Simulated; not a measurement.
# CuO (Cc): notebook

One crystal, CuO, is run at these levels: PBE0, r2SCAN0; tasks: single point.

Everything below comes from runs of the program. Logs are shortened: lines on timing, memory, paths and dates and some standing lists are left out, and cuts for length are marked.

## 1. The structure

The structure is monoclinic, space group Cc (No. 9). The conventional cell has a = 4.689 Å, b = 3.427 Å, c = 5.132 Å, α = 90.00°, β = 99.65°, γ = 90.00°. Cu (site symmetry 1) has 4 O at 1.91 to 2.02 Å as nearest neighbours. O (site symmetry 1) has 4 Cu at 1.91 to 2.02 Å as nearest neighbours.

## 2. Single point, PBE0

input.yaml

```yaml
crystal:
  lattice:
    - [2.34464976, -1.71339982, 0.0]
    - [2.34464976, 1.71339982, 0.0]
    - [-0.86054991, 0.0, 5.05943948]
  atoms:
    - { symbol: Cu, position: [0.0032, 0.4968, 0.0] }
    - { symbol: Cu, position: [0.4968, 0.0032, 0.5] }
    - { symbol: O, position: [0.5714, 0.4056, 0.2537] }
    - { symbol: O, position: [0.4056, 0.5714, 0.7537] }
hamiltonian:
  xc: pbe0
  pseudopotentials: { kind: paw }
kpoints:
  mp_grid: { grid: [6, 6, 3] }
scf:
  occupations: { method: fermi_dirac, width: 0.05 }
output:
  forces: true
  stress: true
  eigenvalues: true
```

Potentials or basis: built-in PAW.

Command:

```console
dft run input.yaml --threads 2 --pin off --max-ram 5632MiB --backend cpu --events-out ev --progress --plain --runs-dir out
```

The log of the run:

```text
Warning: output.stress: scf.convergence.dr2_threshold = 1e-7 eV (the SCF's general default) is looser than the 4e-10 eV advised for a printed stress (1e-10 eV for each atom of the cell: 4). What an SCF threshold leaves in a stress goes as its square root, and in the free energy as the threshold itself, and one threshold admits the most on a small cell: of the crystals measured, under no hybrid functional and no lock of the moments, on runs that ended without the residual-converged pass, on stresses that held no estimate of that error, the worst erred by over 100 MPa in a component at 1e-7 eV an atom and by under 5 at 1e-10. Set scf.convergence.dr2_threshold to 4e-10 eV or tighter. The threshold is an SCF's pass mark: one that does not reach it within its budget of iterations ends unconverged, or closes short of it on a stop that the run arms, and scf.convergence.dr2_threshold's page says what that costs each kind of run
Warning: output.stress: scf.exx.energy_threshold = 1e-6 eV is looser than the 4e-8 eV advised for a stress under a hybrid functional (1e-8 eV for each atom of the cell: 4). Every SCF of the exchange loop can meet its threshold on dr2 while the loop round them stops early: no threshold on dr2 bounds what that leaves in the stress. Set scf.exx.energy_threshold to 4e-8 eV or tighter. The threshold is the loop's pass mark: a loop that does not reach it within its budget of cycles ends unconverged, and scf.exx.energy_threshold's page has the law
Warning: RAYON_NUM_THREADS=2 ignored (pool sized by the plan → 2); use --threads N
Engine: dft, aarch64-unknown-linux-gnu
Pseudopotentials: kind: paw
Pseudopotential: Cu, paw, valence charge 19, recommended cutoff 420 eV (normal), Cu.paw
Pseudopotential: O, paw, valence charge 6, recommended cutoff 420 eV (normal), O.paw
Functional definition: PBE0
  parameter a = 0.25
  parameter kappa = 0.804
  parameter beta = 0.06672455060314922
  exchange = (1 - a)*pbe_x(kappa = kappa, mu = beta*pi^2/3) + a*exact_x
  correlation = pbe_c(beta = beta)
Crystal: 4 atoms, lattice volume = 40.651 Å³
Basis set: ecut = 420 eV, 789 PW (Γ), exchange–correlation on 40×40×72 points (8 copies of the dense FFT grid, shifted against one another)
Bands: 30, of which v1, the nominal top of the filled ones, is band 25 counted from 1 (24 counted from 0)
Symmetry: 2 space group operations
Space group: Cc (ITA 9), of the structure as read, at distance tolerance 3.4e-5 Å
k-points: 34 of 108 (time reversal used)
Non-local potential: Cu, projectors of the file, l = 0: 3, l = 1: 2, l = 2: 3, l = 3: 1
Non-local potential: O, projectors of the file, l = 0: 2, l = 1: 2, l = 2: 1
PAW form: soft (Blöchl's): semilocal exchange-correlation on the pseudo side does not see the compensation charge
PAW frozen core: Cu, regenerated for the run's functional, and the local potential with it (the file was generated under x = pbe(κ = 0.804, μ = 0.2195149727645171), c = pbe(β = 0.06672455060314922))
PAW frozen core: O, regenerated for the run's functional, and the local potential with it (the file was generated under x = pbe(κ = 0.804, μ = 0.2195149727645171), c = pbe(β = 0.06672455060314922))
PAW one-centre angular grid: Cu, 590 points (default); XC on 64 Gauss nodes
PAW one-centre angular grid: O, 110 points (default); XC on 64 Gauss nodes
Initial density: superposition of atomic densities (neutral atoms: chi_scale 0, normalization atom), corrected by the library's trained network
Initial wavefunctions: pseudopotential atomic-orbital guess
Functional: x = pbe(κ = 0.804, μ = 0.2195149727645171), c = pbe(β = 0.06672455060314922), warm-up for x = 0.75 pbe(κ = 0.804, μ = 0.2195149727645171) + 0.25 exact, c = pbe(β = 0.06672455060314922)
SCF iter   1: F=—  HF=-14382.306264 eV  |F-HF|=—  |Δ(HF+E_count)|=         —  Δρ=4.97e-3  dr2=2.74e-3  ethr=1.77e-3  ⟨swp⟩=8.3  Hψ=4388  notcnv=0
preconditioner: auto → Kerker (q_TF=auto, 2.824 Å⁻¹)  [metal: Δε(μ)=0.042 eV  Ē_g=11.198 eV  σ=0.050 eV  W_gap=0.20  n_scr=20 (ndim 8)  ℏωp=34.0 eV  f_vac=0.000  D(μ)=2.65/eV (n_scr^D=28)]
SCF iter   2: F=—  HF=-14382.305657 eV  |F-HF|=—  |Δ(HF+E_count)|=   6.07e-4  Δρ=2.35e-3  dr2=7.04e-4  ethr=5.47e-6  ⟨swp⟩=4.1  Hψ=2444  notcnv=0  defer=16
SCF iter   3: F=—  HF=-14382.305564 eV  |F-HF|=—  |Δ(HF+E_count)|=   9.37e-5  Δρ=5.94e-4  dr2=9.37e-5  ethr=1.41e-6  ⟨swp⟩=2.5  Hψ=1943  notcnv=0  defer=2
SCF iter   4: F=—  HF=-14382.305554 eV  |F-HF|=—  |Δ(HF+E_count)|=   9.61e-6  Δρ=2.17e-4  dr2=1.56e-5  ethr=1.87e-7  ⟨swp⟩=3.4  Hψ=2568  notcnv=0
SCF iter   5: F=—  HF=-14382.305556 eV  |F-HF|=—  |Δ(HF+E_count)|=   1.99e-6  Δρ=7.33e-5  dr2=1.92e-6  ethr=3.12e-8  ⟨swp⟩=2.9  Hψ=1955  notcnv=0
iter 6 solved again at ethr=1.61e-10 eV; its pass at ethr=3.83e-9 eV (dr2=8.04e-8 eV) is discarded
SCF iter   6: F=—  HF=-14382.305557 eV  |F-HF|=—  |Δ(HF+E_count)|=   6.45e-7  Δρ=1.53e-5  dr2=8.00e-8  ethr=1.61e-10  ⟨swp⟩=3.0  Hψ=4400  notcnv=0
SCF iter   7: F=—  HF=-14382.305557 eV  |F-HF|=—  |Δ(HF+E_count)|=   4.47e-8  Δρ=3.99e-6  dr2=5.18e-9  ethr=1.60e-10  ⟨swp⟩=3.0  Hψ=2160  notcnv=0
SCF iter   8: F=-14382.305557 eV  HF=-14382.305557 eV  |F-HF|=1.73e-10  |Δ(HF+E_count)|=   3.88e-9  Δρ=1.24e-6  dr2=3.49e-10  ethr=1.04e-11  ⟨swp⟩=3.0  Hψ=2501  notcnv=0
SCF 1 converged in 8 iterations: F = -14382.305557 eV  dr2 = 3.49e-10
Initial density: handed on by an earlier stage of this run
Initial wavefunctions: those handed on with the density
Functional: x = 0.75 pbe(κ = 0.804, μ = 0.2195149727645171) + 0.25 exact, c = pbe(β = 0.06672455060314922)
[... 26 lines left out ...]
preconditioner: auto → none  [insulator: Δε(μ)=0.293 eV  Ē_g=14.396 eV  σ=0.050 eV  W_gap=0.73  n_scr=20 (ndim 8)  ℏωp=34.0 eV  f_vac=0.004  D(μ)=0.30/eV (n_scr^D=0)]
SCF iter   2: F=—  HF=-14379.432875 eV  |F-HF|=—  |Δ(HF+E_count)|=   1.00e-4  Δρ=1.27e-4  dr2=2.38e-4  ethr=4.95e-7  ⟨swp⟩=3.0  Hψ=2337  notcnv=0
SCF iter   3: F=-14379.433718 eV  HF=-14379.433748 eV  |F-HF|=2.95e-5  |Δ(HF+E_count)|=   8.73e-4  Δρ=4.03e-4  dr2=8.61e-5  ethr=3.74e-9  ⟨swp⟩=4.5  Hψ=3617  notcnv=0
SCF 4 stopped early in 3 iterations: F = -14379.433718 eV  dr2 = 8.61e-5
  Residual-converged pass: ⟨swp⟩=3.0  Hψ=2255  notcnv=0  max |occ|·‖R‖ = 6.4e-6 eV (tolerance 6.7e-6 eV)  dr2=8.61e-5  dr2_onsite=1.05e-5  max |Δocc| = 4.4e-12
hybrid outer 3: dexx = +1.202e-3 eV, tail = 1.92e-3 eV, Δε = 1.37e-1 eV (about 3.32e-2 eV left of the loop's levels), ΔF = 1.78e-2 eV/Å (tail 2.38e-2)
Frozen-core exchange: fock
SCF iter   1: F=—  HF=-14379.431638 eV  |F-HF|=—  |Δ(HF+E_count)|=         —  Δρ=3.24e-4  dr2=1.36e-4  ethr=1.95e-6  ⟨swp⟩=2.9  Hψ=2072  notcnv=0
preconditioner: auto → none  [insulator: Δε(μ)=0.368 eV  Ē_g=14.396 eV  σ=0.050 eV  W_gap=0.75  n_scr=20 (ndim 8)  ℏωp=34.0 eV  f_vac=0.004  D(μ)=0.28/eV (n_scr^D=0)]
SCF iter   2: F=—  HF=-14379.431633 eV  |F-HF|=—  |Δ(HF+E_count)|=   5.61e-6  Δρ=7.91e-5  dr2=1.17e-4  ethr=3.77e-8  ⟨swp⟩=3.0  Hψ=1986  notcnv=0
SCF iter   3: F=—  HF=-14379.433927 eV  |F-HF|=—  |Δ(HF+E_count)|=   2.29e-3  Δρ=1.44e-4  dr2=9.87e-6  ethr=1.69e-9  ⟨swp⟩=4.0  Hψ=3647  notcnv=0
SCF iter   4: F=—  HF=-14379.433925 eV  |F-HF|=—  |Δ(HF+E_count)|=   1.66e-6  Δρ=3.21e-5  dr2=5.95e-6  ethr=1.69e-9  ⟨swp⟩=4.0  Hψ=3042  notcnv=0
SCF iter   5: F=—  HF=-14379.433945 eV  |F-HF|=—  |Δ(HF+E_count)|=   2.02e-5  Δρ=5.10e-5  dr2=1.96e-6  ethr=3.63e-10  ⟨swp⟩=4.1  Hψ=3196  notcnv=0  defer=1
SCF iter   6: F=—  HF=-14379.433945 eV  |F-HF|=—  |Δ(HF+E_count)|=   2.34e-7  Δρ=5.70e-6  dr2=1.55e-6  ethr=3.63e-10  ⟨swp⟩=3.0  Hψ=2200  notcnv=0
Mixer restart at iter 6: flushing history
SCF iter   7: F=—  HF=-14379.433949 eV  |F-HF|=—  |Δ(HF+E_count)|=   4.21e-6  Δρ=2.65e-5  dr2=6.03e-7  ethr=7.54e-12  ⟨swp⟩=4.4  Hψ=3716  notcnv=0  defer=2
SCF iter   8: F=—  HF=-14379.433950 eV  |F-HF|=—  |Δ(HF+E_count)|=   1.12e-6  Δρ=1.54e-5  dr2=2.67e-7  ethr=7.54e-12  ⟨swp⟩=4.1  Hψ=3343  notcnv=0  defer=1
SCF iter   9: F=—  HF=-14379.433951 eV  |F-HF|=—  |Δ(HF+E_count)|=   7.51e-7  Δρ=2.30e-5  dr2=1.34e-7  ethr=7.54e-12  ⟨swp⟩=4.1  Hψ=3593  notcnv=0  defer=2
SCF iter  10: F=—  HF=-14379.433951 eV  |F-HF|=—  |Δ(HF+E_count)|=   1.07e-8  Δρ=9.79e-6  dr2=3.19e-8  ethr=7.54e-12  ⟨swp⟩=4.1  Hψ=3467  notcnv=0  defer=1
SCF iter  11: F=—  HF=-14379.433951 eV  |F-HF|=—  |Δ(HF+E_count)|=  1.67e-10  Δρ=3.02e-6  dr2=5.26e-9  ethr=7.54e-12  ⟨swp⟩=4.1  Hψ=3141  notcnv=0  defer=1
SCF iter  12: F=—  HF=-14379.433951 eV  |F-HF|=—  |Δ(HF+E_count)|=   7.03e-9  Δρ=1.06e-6  dr2=8.72e-10  ethr=4.11e-12  ⟨swp⟩=3.1  Hψ=2101  notcnv=0  defer=3
SCF iter  13: F=-14379.433951 eV  HF=-14379.433951 eV  |F-HF|=5.46e-12  |Δ(HF+E_count)|=   2.00e-9  Δρ=3.08e-7  dr2=1.16e-10  ethr=1.62e-12 (applied; sched 1.00e-12)  ⟨swp⟩=3.1  Hψ=2157  notcnv=0
SCF 5 converged in 13 iterations: F = -14379.433951 eV  dr2 = 1.16e-10
  Residual-converged pass: ⟨swp⟩=3.0  Hψ=2706  notcnv=0  max |occ|·‖R‖ = 2.6e-7 eV (tolerance 2.7e-7 eV)  dr2=1.16e-10  dr2_onsite=3.65e-12  max |Δocc| = 1.9e-13
hybrid outer 4: dexx = +1.356e-4 eV, tail = 5.56e-6 eV, Δε = 8.61e-3 eV (about 2.35e-3 eV left of the loop's levels), ΔF = 6.20e-3 eV/Å (tail 1.88e-3)
Frozen-core exchange: fock
SCF iter   1: F=—  HF=-14379.433954 eV  |F-HF|=—  |Δ(HF+E_count)|=         —  Δρ=3.33e-6  dr2=1.53e-8  ethr=2.10e-9  ⟨swp⟩=5.1  Hψ=2207  notcnv=0
preconditioner: auto → none  [insulator: Δε(μ)=0.369 eV  Ē_g=14.398 eV  σ=0.050 eV  W_gap=0.75  n_scr=20 (ndim 8)  ℏωp=34.0 eV  f_vac=0.004  D(μ)=0.28/eV (n_scr^D=0)]
SCF iter   2: F=—  HF=-14379.433954 eV  |F-HF|=—  |Δ(HF+E_count)|=   4.05e-8  Δρ=3.47e-6  dr2=6.56e-9  ethr=2.51e-12  ⟨swp⟩=4.1  Hψ=3375  notcnv=0  defer=1
SCF iter   3: F=—  HF=-14379.433954 eV  |F-HF|=—  |Δ(HF+E_count)|=   2.32e-8  Δρ=5.93e-6  dr2=9.94e-9  ethr=2.40e-12  ⟨swp⟩=4.1  Hψ=3206  notcnv=0  defer=1
SCF iter   4: F=—  HF=-14379.433954 eV  |F-HF|=—  |Δ(HF+E_count)|=   2.95e-9  Δρ=1.38e-6  dr2=4.17e-10  ethr=2.40e-12  ⟨swp⟩=4.0  Hψ=3122  notcnv=0
SCF iter   5: F=-14379.433954 eV  HF=-14379.433954 eV  |F-HF|=1.64e-11  |Δ(HF+E_count)|=  1.66e-10  Δρ=3.30e-7  dr2=4.41e-11  ethr=1.38e-12 (applied; sched 1.00e-12)  ⟨swp⟩=2.4  Hψ=1888  notcnv=0
SCF 6 converged in 5 iterations: F = -14379.433954 eV  dr2 = 4.41e-11
  Residual-converged pass: ⟨swp⟩=3.0  Hψ=2662  notcnv=0  max |occ|·‖R‖ = 2.2e-7 eV (tolerance 2.7e-7 eV)  dr2=4.30e-11  dr2_onsite=6.46e-12  max |Δocc| = 1.4e-14
hybrid outer 5: dexx = +1.489e-7 eV, tail = 2.26e-10 eV, Δε = 3.75e-4 eV (about 1.56e-5 eV left of the loop's levels), ΔF = 1.07e-4 eV/Å (tail 4.15e-5)
hybrid SCF converged: 5 outer / 34 inner (+8 warm-up), last move |dexx| = 1.49e-7 eV, tail = 2.26e-10 eV
Stability not checked: this state was not tested for a lower state beside it, because the functional holds exact exchange (a hybrid, or Hartree-Fock), whose exchange loop this test does not read (fock_operator; see scf.lower_state_search)
Free energy (F): -14379.433954 eV
Frozen-core exchange: fock
Harris-Foulkes:  -14379.433954 eV  (|F-HF|=1.64e-11)
Internal energy: -14379.431794 eV  (E = F + TS)
E sigma→0 (E₀):  -14379.432874 eV
Entropy (-TS):   -0.002161 eV (-0.540 meV/atom)
Fermi energy:    11.719749 eV
--- Per-component energies (eV) ---
  E_band       = -1025.567657
  E_kinetic    = 945.165140
  E_local      = -9706.727907  (includes V_loc(G=0)·N_el)
  E_nonlocal   = 892.083699
  E_hartree    = 4219.910009
  E_xc         = -249.355680
  E_vxc        = -319.937085  (∫ρ·V_xc dr)
  E_exx        = -276.022005  (= α·E_x^exact, valence–valence)
  E_paw        = -3447.133309  (= ΣΔE_a)
  E_vpaw       = -723.932637  (= ΣTr[D̂ρ^β])
  E_aug_tail   = 0.005430  (compensation charges beyond the density's cutoff)
  E_ewald      = -6756.836478
  E_core_change = -0.520691  (= ΣΔE_core)
  E_smearing   = -0.002161  (= −TS)
  E_closure    = -0.000000  (closes the sum)
  Σ components = -14379.433954   (vs F -14379.433954, Δ=0.00e0)
--- Forces (eV/Å), atoms counted from 1 ---
  atom   1  Cu    -0.51523609     0.37021570     0.20726368
  atom   2  Cu    -0.51523609    -0.37021570     0.20726368
  atom   3  O      0.51523480     0.32925654    -0.20727423
  atom   4  O      0.51523480    -0.32925654    -0.20727423
  max |Σ_I F_I| component: 2.11e-5 eV/Å
--- Stress (GPa, compression-positive) ---
        0.294593       0.000000      -1.396750
        0.000000       1.205038       0.000000
       -1.396751       0.000000      -2.110382
  P = ⅓ Tr σ = -0.2036 GPa (-2.036 kbar)
--- Band table (eV; the first three rows and the last of 34) ---
  k-point 0: bands = ["-107.3742", "-107.3734", "-63.2987", "-63.2984", "-63.2946", "-63.2830", "-62.8379", "-62.8373", "-10.9770", "-9.5922", "1.9487", "4.6603", "4.9482", "6.3403", "6.7123", "6.7251", "6.8756", "7.2897", "7.4515", "7.5223", "7.5527", "7.6792", "8.1286", "8.1738", "12.0343", "13.3373", "14.5775", "19.0730", "21.7225", "26.7760"]
  k-point 1: bands = ["-107.3740", "-107.3736", "-63.2986", "-63.2984", "-63.2918", "-63.2859", "-62.8378", "-62.8375", "-10.6750", "-9.9905", "2.9845", "4.9373", "4.9629", "5.4021", "6.1347", "6.2222", "7.0081", "7.0099", "7.2420", "7.3179", "7.5568", "7.8080", "8.4458", "8.6934", "12.1366", "12.8266", "15.9067", "17.8946", "23.5366", "26.4581"]
  k-point 2: bands = ["-107.3739", "-107.3732", "-63.3025", "-63.2986", "-63.2935", "-63.2832", "-62.8406", "-62.8375", "-10.7887", "-9.5345", "2.2547", "4.5967", "4.9148", "5.4239", "6.3210", "6.6349", "6.8262", "7.1901", "7.2655", "7.4612", "7.6489", "8.0324", "8.1804", "8.4101", "11.3027", "13.0516", "15.6769", "20.2788", "20.9567", "24.8319"]
  k-point 33: bands = ["-107.3722", "-107.3720", "-63.3154", "-63.3125", "-63.2862", "-63.2833", "-62.8483", "-62.8469", "-9.5543", "-9.3746", "3.1593", "4.0483", "4.3707", "4.6703", "5.1217", "5.5863", "6.7420", "7.1806", "7.3198", "7.3198", "8.0499", "8.1252", "8.6200", "8.9543", "10.2814", "12.3573", "17.2716", "19.3347", "21.8544", "23.1800"]
```

Run time: 65 s. Hardware: 2 threads of Arm Neoverse V1, shared host; peak memory 1.1 GiB.

What came out:

* Free energy: -14379.4340 eV
* Pressure: -0.2 GPa
* Largest force: 0.667 eV/Å
* Band gap on the k mesh: none (metal or under the smearing width)

Forces in eV/Å, atoms in the order of the input:
```
Cu  -0.515  0.370  0.207
Cu  -0.515 -0.370  0.207
O    0.515  0.329 -0.207
O    0.515 -0.329 -0.207
```

Caveat: the k mesh is coarse (spacing up to 0.41 Å⁻¹), so the values aren't converged, least of all with exact exchange; the pressure holds a Pulay correction of +0.7 GPa for the finite cutoff; the run has no spin polarisation; the PAW data sets come from PBE, with cores solved anew for the run's functional, which leaves a small shift of forces and pressure; the thresholds are loose for stress.

## 3. Single point, r2SCAN0

Edit input.yaml of step 2 so:

```diff
@@ -11,3 +11,3 @@
 hamiltonian:
-  xc: pbe0
+  xc: r2scan0
   pseudopotentials: { kind: paw }
```

Potentials or basis: built-in PAW.

Command:

```console
dft run input.yaml --threads 2 --pin off --max-ram 5632MiB --backend cpu --events-out ev --progress --plain --runs-dir out
```

Wall time 1.8 min (2 threads of Arm Neoverse V1, shared host); peak memory 1.5 GiB.

It converged, with:

```yaml
Free_energy: -14390.9906 eV
Pressure: -4.3 GPa
Largest_force: 0.645 eV/Å
Band_gap_on_the_k_mesh: none (metal or under the smearing width)
```

Forces on the atoms (eV/Å):
```
Cu  -0.495  0.362  0.201
Cu  -0.495 -0.362  0.201
O    0.495  0.320 -0.201
O    0.495 -0.320 -0.201
```

Stress tensor (GPa, compression positive):
```
-3.92  0.00 -1.01
 0.00 -2.70  0.00
-1.01  0.00 -6.33
```

Levels at points of the mesh, in eV from the Fermi level:
```
             k point  band 22  band 23  band 24  band 25  band 26  band 27  band 28  band 29
  (0.00, 0.00, 0.00)    -4.20    -3.81    -3.70     0.28     1.63     3.08     7.68    10.35
 (0.00, -0.50, 0.00)    -3.63    -3.36    -3.11    -0.40     0.84     6.54     8.16     8.99
(-0.50, -0.50, 0.00)    -4.26    -3.19    -2.95    -1.90     1.80     4.81     8.99    10.47
```

Caveat: the k mesh is coarse (spacing up to 0.41 Å⁻¹), so the values aren't converged, least of all with exact exchange; the run has no spin polarisation; the PAW data sets come from PBE, with cores solved anew for the run's functional, which leaves a small shift of forces and pressure; the thresholds are loose for stress.
